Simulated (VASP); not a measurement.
# SrCoO3 (Pm-3m) in VASP: settings compared

One crystal, SrCoO3, is run at these levels: BLYP, LDA+U, vdW-DF, PBEsol+D3+U; tasks: band structure, relaxation of cell and atoms, electrostatic potential.

All numbers are computed with VASP 6.6.1; they aren't measurements. Logs are shortened: lines on timing, memory, paths and dates and some standing lists are left out, and cuts for length are marked.

### 1 The crystal as given

It takes space group Pm-3m (No. 221, cubic). Conventional cell: a = 3.829 Å, b = 3.829 Å, c = 3.829 Å, α = 90.00°, β = 90.00°, γ = 90.00°. Sr (site symmetry m-3m) has 12 O at 2.71 Å as nearest neighbours. Around Co (site symmetry m-3m) lie 6 O at 1.91 Å. Around O (site symmetry 4/mmm) lie 2 Co at 1.91 Å.

### 2 Band structure, BLYP

run.py reads:

```python
from ase.calculators.vasp import Vasp
from ase.dft.bandgap import bandgap
from ase.io import read

atoms = read('POSCAR')
calc = Vasp(
    directory='calc',
    xc='blyp',
    pp='PBE',
    setups='gw',
    prec='Accurate',
    encut=600,
    ediff=1e-06,
    ismear=0,
    sigma=0.05,
    lreal=False,
    lasph=True,
    nelm=150,
    algo='Normal',
    isif=2,
    lwave=False,
    lcharg=True,
    lmaxmix=4,
    kpts=[7, 7, 7],
    gamma=True,
    nbands=30,
)
atoms.calc = calc

print('energy (eV):', atoms.get_potential_energy())
print('free energy (eV):', atoms.get_potential_energy(force_consistent=True))
efermi = calc.get_fermi_level()
print('Fermi level (eV):', efermi)
path = atoms.cell.bandpath(npoints=40, eps=1e-4)
print('path:', path.path)
calc.set(kpts=path.kpts, reciprocal=True, icharg=11, isym=0, lcharg=False)
calc.calculate(atoms)
print('gap on the path (eV):', bandgap(calc, efermi=efermi)[0])
print('direct gap on the path (eV):', bandgap(calc, efermi=efermi, direct=True)[0])
```

POSCAR reads:

```
SrCoO3
1.0
    3.8289000000      0.0000000000      0.0000000000
    0.0000000000      3.8289000000      0.0000000000
    0.0000000000      0.0000000000      3.8289000000
Sr Co O
1 1 3
Direct
    0.0000000000      0.0000000000      0.0000000000
    0.5000000000      0.5000000000      0.5000000000
    0.5000000000      0.0000000000      0.5000000000
    0.0000000000      0.5000000000      0.5000000000
    0.5000000000      0.5000000000      0.0000000000
```

Potentials or basis: VASP PAW PBE potentials, release 64 (Sr_sv_GW, Co_sv_GW, O_GW).

Started as:

```sh
$ python run.py
```

Standard output:

```text
energy (eV): -35.89319553
free energy (eV): -35.90092162
Fermi level (eV): 4.9762754
path: GXMGRX,MR
gap on the path (eV): 0.0
direct gap on the path (eV): 0.0
```

OUTCAR:

```text
ENCUT = 600.000000
   EDIFF = 1.00e-06
   GGA = B5
   PREC = Accurate
   ICHARG = 11
   ISIF = 2
   ISMEAR = 0
   ISYM = 0
   NELM = 150
   LASPH = .TRUE.
   LREAL = .FALSE.

 ion  position               nearest neighbor table
   1  0.000  0.000  0.000-   3 2.71   4 2.71   5 2.71   3 2.71   4 2.71   4 2.71   5 2.71   4 2.71
                             3 2.71   5 2.71   3 2.71   5 2.71
   2  0.500  0.500  0.500-   3 1.91   4 1.91   5 1.91   5 1.91   3 1.91   4 1.91
   3  0.500  0.000  0.500-   2 1.91   2 1.91   1 2.71   1 2.71   1 2.71   1 2.71
   4  0.000  0.500  0.500-   2 1.91   2 1.91   1 2.71   1 2.71   1 2.71   1 2.71
   5  0.500  0.500  0.000-   2 1.91   2 1.91   1 2.71   1 2.71   1 2.71   1 2.71

IMPORTANT INFORMATION: All symmetrisations will be switched off!
NOSYMM: (Re-)initialisation of all symmetry stuff for point group C_1.

----------------------------------------------------------------------------------------

                                     Primitive cell

  volume of cell :      56.1335

  direct lattice vectors                    reciprocal lattice vectors
     3.828900000  0.000000000  0.000000000     0.261171616  0.000000000  0.000000000
     0.000000000  3.828900000  0.000000000     0.000000000  0.261171616  0.000000000
     0.000000000  0.000000000  3.828900000     0.000000000  0.000000000  0.261171616

  length of vectors
     3.828900000  3.828900000  3.828900000     0.261171616  0.261171616  0.261171616

  position of ions in fractional coordinates (direct lattice)
     0.000000000  0.000000000  0.000000000
     0.500000000  0.500000000  0.500000000
     0.500000000  0.000000000  0.500000000
     0.000000000  0.500000000  0.500000000
     0.500000000  0.500000000  0.000000000

  ion indices of the primitive-cell ions
   primitive index   ion index
                 1           1
                 2           2
                 3           3
                 4           4
                 5           5

----------------------------------------------------------------------------------------

 KPOINTS: KPOINTS created by Atomic Simulation Env

Read explicit list of k-points.

 Found     40 k-points:

 Following reciprocal coordinates:
            Coordinates               Weight
  0.000000  0.000000  0.000000      0.025000
  0.000000  0.125000  0.000000      0.025000
  0.000000  0.250000  0.000000      0.025000
  0.000000  0.375000  0.000000      0.025000
  0.000000  0.500000  0.000000      0.025000
  0.125000  0.500000  0.000000      0.025000
[... 16 lines left out ...]
  0.388889  0.388889  0.388889      0.025000
  0.444444  0.444444  0.444444      0.025000
 [... further k-points ...]
   k-points           NKPTS =     40   k-points in BZ     NKDIM =     40   number of bands    NBANDS=     30
   number of dos      NEDOS =    301   number of ions     NIONS =      5
   total plane-waves  NPLWV =  32768
   dimension x,y,z NGX =    32 NGY =   32 NGZ =   32
   dimension x,y,z NGXF=    64 NGYF=   64 NGZF=   64
   ions per type =               1   1   3
   NGX,Y,Z   is equivalent  to a cutoff of  13.89, 13.89, 13.89 a.u.
   NGXF,Y,Z  is equivalent  to a cutoff of  27.79, 27.79, 27.79 a.u.
 SYSTEM =  unknown system
   PREC   = accura    normal or accurate (medium, high low for compatibility)
   ISTART =      0    job   : 0-new  1-cont  2-samecut
   ICHARG =     11    charge: 1-file 2-atom 10-const
   ISPIN  =      1    spin polarized calculation?
   LNONCOLLINEAR =      F non collinear calculations
   LSORBIT =      F    spin-orbit coupling
   LASPH  =      T    aspherical Exc in radial PAW
   ENCUT  =  600.0 eV  44.10 Ry    6.64 a.u.   7.65  7.65  7.65*2*pi/ulx,y,z
   NELM   =    150;   NELMIN=  2; NELMDL=  0     # of ELM steps
   EDIFF  = 0.1E-05   stopping-criterion for ELM
   LREAL  =      F    real-space projection
   EDIFFG = 0.1E-04   stopping-criterion for IOM
   NSW    =      0    number of steps for IOM
   IBRION =     -1    ionic relax: 0-MD 1-quasi-New 2-CG
   NFREE  =      0    steps in history (QN), initial steepest desc. (CG)
   ISIF   =      2    stress and relaxation
   ISYM   =      0    0-nonsym 1-usesym 2-fastsym
   POTIM  = 0.5000    time-step for ionic-motion
   TEBEG  =    0.0;   TEEND  =   0.0 temperature during run
   PSTRESS=    0.0 pullay stress
   NELECT =      45.0000    total number of electrons
   NUPDOWN=      -1.0000    fix difference up-down
   EMIN   =  10.00;   EMAX   =-10.00  energy-range for DOS
   EFERMI =   0.00;   METHOD = LEGACY
   ISMEAR =     0;   SIGMA  =   0.05  broadening in eV -4-tet -1-fermi 0-gaus
   EFERMI_NEDOS =   21; number of points for ismear=-14 and -15
   IALGO  =     38    algorithm
   IMIX   =      4    mixing-type and parameters
     AMIX     =   0.40;   BMIX     =  1.00
     AMIX_MAG =   1.60;   BMIX_MAG =  1.00
  volume/ion in A,a.u.               =      11.23        75.76
  Fermi-wavevector in a.u.,A,eV,Ry     =   1.520798  2.873892 31.467932  2.312828
  Thomas-Fermi vector in A             =   2.629600
   LORBIT       =      0    0 simple, 1 ext, 2 COOP (PROOUT), +10 PAW based schemes
   GGA     = B5    functional components
   LHFCALC =     F    Hartree Fock is set to
   AEXX    =    0.0000 exact exchange contribution
   IVDW    =     0    specifies the selected vdW correction
   LEPSILON=     F    determine dielectric tensor
   LRPA    =     F    only Hartree local field effects (RPA)
 non-spin polarized calculation
 Gauss-broadening in eV      SIGMA  =   0.05
  energy-cutoff  :      600.00
  volume of cell :       56.13
 maximum number of plane-waves:      1888
 NGX is ok and might be reduce to    32

 number of electron      45.0000028 magnetization

 Free energy of the ion-electron system (eV)
  ---------------------------------------------------
  ext. energy  EPLUGINS =         0.00000000
  ---------------------------------------------------
  free energy    TOTEN  =       -35.20631939 eV

  energy without entropy =      -35.19510666  energy(sigma->0) =      -35.20071303

 E-fermi :   5.0332     XC(G=0): -11.0972

 val. band max:        5.0276923959   @ k =   0.2143   0.2143   0.0000
 cond. band min:       5.0401817167   @ k =   0.5000   0.5000   0.2500
 fundamental gap:      0.0124893208
 Fermi energy:         5.0332454310

 k-point     1 :       0.0000    0.0000    0.0000
  band No.  band energies     occupation
      1     -90.3171      2.00000
      2     -53.8172      2.00000
      3     -53.8172      2.00000
      4     -53.8172      2.00000
      5     -27.4651      2.00000
      6     -13.1630      2.00000
[... 22 lines left out ...]
     29      13.3936      0.00000
     30      13.3936      0.00000

 k-point     2 :       0.0000    0.1250    0.0000
  band No.  band energies     occupation
      1     -90.3173      2.00000
      2     -53.8175      2.00000
      3     -53.8174      2.00000
      4     -53.8174      2.00000
      5     -27.4606      2.00000
      6     -13.1572      2.00000
[... 22 lines left out ...]
     29      13.5119      0.00000
     30      13.6064      0.00000

 k-point     3 :       0.0000    0.2500    0.0000
  band No.  band energies     occupation
      1     -90.3172      2.00000
      2     -53.8178      2.00000
      3     -53.8173      2.00000
      4     -53.8173      2.00000
      5     -27.4495      2.00000
      6     -13.1593      2.00000
[... 22 lines left out ...]
     29      13.4643      0.00000
     30      14.1353      0.00000

 k-point     4 :       0.0000    0.3750    0.0000
  band No.  band energies     occupation
      1     -90.3174      2.00000
      2     -53.8184      2.00000
      3     -53.8175      2.00000
      4     -53.8175      2.00000
      5     -27.4384      2.00000
      6     -13.1869      2.00000
[... 616 lines left out ...]
     29      14.5111      0.00000
     30      14.5112      0.00000

 k-point    23 :       0.3889    0.3889    0.3889
  band No.  band energies     occupation
      1     -90.3172      2.00000
      2     -53.8182      2.00000
      3     -53.8182      2.00000
      4     -53.8181      2.00000
      5     -27.3920      2.00000
      6     -12.1958      2.00000
[... 22 lines left out ...]
     29      14.7964      0.00000
     30      14.7965      0.00000

 k-point    24 :       0.4444    0.4444    0.4444
  band No.  band energies     occupation
      1     -90.3173      2.00000
      2     -53.8183      2.00000
      3     -53.8183      2.00000
      4     -53.8183      2.00000
      5     -27.3857      2.00000
      6     -11.9449      2.00000
[... 22 lines left out ...]
     29      15.0431      0.00000
     30      15.0472      0.00000

 [... further k-points ...]

------------------------ aborting loop because EDIFF is reached ----------------------------------------

  FORCE on cell =-STRESS in cart. coord.  units (eV):
  Direction    XX          YY          ZZ          XY          YZ          ZX
  --------------------------------------------------------------------------------------
  -------------------------------------------------------------------------------------
  Total       -0.0969514      1.4116684      0.2185658     -1.4288987     -0.7957051     -2.4435983
  in kB       -2.7672141     40.2922216      6.2383652    -40.7840132    -22.7112307    -69.7458427
  external PRESSURE =      14.5877909 kB  Pullay stress =       0.0000000 kB

 VOLUME and BASIS-vectors are now :
 -----------------------------------------------------------------------------
  energy-cutoff  :      600.00
  volume of cell :       56.13
      direct lattice vectors                 reciprocal lattice vectors
     3.828900000  0.000000000  0.000000000     0.261171616  0.000000000  0.000000000
     0.000000000  3.828900000  0.000000000     0.000000000  0.261171616  0.000000000
     0.000000000  0.000000000  3.828900000     0.000000000  0.000000000  0.261171616

 POSITION                                       TOTAL-FORCE (eV/Angst)
 -----------------------------------------------------------------------------------
      0.00000      0.00000      0.00000        -0.000001     -0.000037     -0.000002
      1.91445      1.91445      1.91445         0.000019      0.000055      0.000005
      1.91445      0.00000      1.91445        -0.000005     -0.000001     -0.000023
      0.00000      1.91445      1.91445        -0.000016     -0.000013      0.000034
      1.91445      1.91445      0.00000         0.000003     -0.000004     -0.000016
 -----------------------------------------------------------------------------------
    total drift:                                0.000066      0.000002      0.000004

  FREE ENERGIE OF THE ION-ELECTRON SYSTEM (eV)
  ---------------------------------------------------
  free  energy   TOTEN  =       -35.2063193934 eV

  energy  without entropy=      -35.1951066628  energy(sigma->0) =      -35.20071303
```

INCAR:

```text
AGGAC = 1.000000
AGGAX = 1.000000
ALDAC = 0.000000
ENCUT = 600.000000
SIGMA = 0.050000
ALDAX = 1.000000
EDIFF = 1.00e-06
ALGO = Normal
GGA = B5
PREC = Accurate
ICHARG = 11
ISIF = 2
ISMEAR = 0
ISYM = 0
LMAXMIX = 4
NBANDS = 30
NELM = 150
LASPH = .TRUE.
LCHARG = .FALSE.
LWAVE = .FALSE.
LREAL = .FALSE.
```

Run time: 3.4 min. Hardware: 1 thread of Intel Xeon Platinum 8488C (Sapphire Rapids), shared host; peak memory 0.25 GiB.

What came out:

| Property | Result |
| --- | --- |
| Band gap along the path | none (metal or under the smearing width) |

Levels at the corners of the path, in eV from the Fermi level:
| point | band 19 | band 20 | band 21 | band 22 | band 23 | band 24 | band 25 | band 26 |
| --- | --- | --- | --- | --- | --- | --- | --- | --- |
| Γ | -1.37 | -1.37 | -0.67 | -0.67 | -0.67 | -0.60 | -0.60 | 5.80 |
| X | -1.79 | -1.18 | -1.18 | -0.59 | 0.15 | 0.15 | 1.59 | 7.68 |
| M | -1.73 | -0.29 | -0.11 | -0.03 | -0.03 | 0.33 | 3.57 | 8.40 |
| Γ | -1.37 | -1.37 | -0.67 | -0.67 | -0.67 | -0.60 | -0.60 | 5.80 |
| R | -0.21 | -0.21 | 0.20 | 0.20 | 0.20 | 3.58 | 3.58 | 7.42 |
| X | -1.79 | -1.18 | -1.18 | -0.59 | 0.15 | 0.15 | 1.59 | 7.68 |
| M | -1.73 | -0.29 | -0.11 | -0.03 | -0.03 | 0.33 | 3.57 | 8.40 |
| R | -0.21 | -0.21 | 0.20 | 0.20 | 0.20 | 3.58 | 3.58 | 7.42 |

Caveat: the log is that of the step along the path at fixed density, whose energy, stress, charges and moments have no meaning; the PAW data sets were made with another functional, which shifts forces and pressure a little; an odd number of electrons without spin polarisation forces a metal; a magnetic or distorted state may lie lower; the run has no spin polarisation; semilocal functionals often make such compounds metallic where correlation or magnetic order opens a gap, which also shifts bond lengths. Spin polarisation is off, so any magnetic state and its effect on volume and gap are missing.

(Part 1 of 3 ends here.)
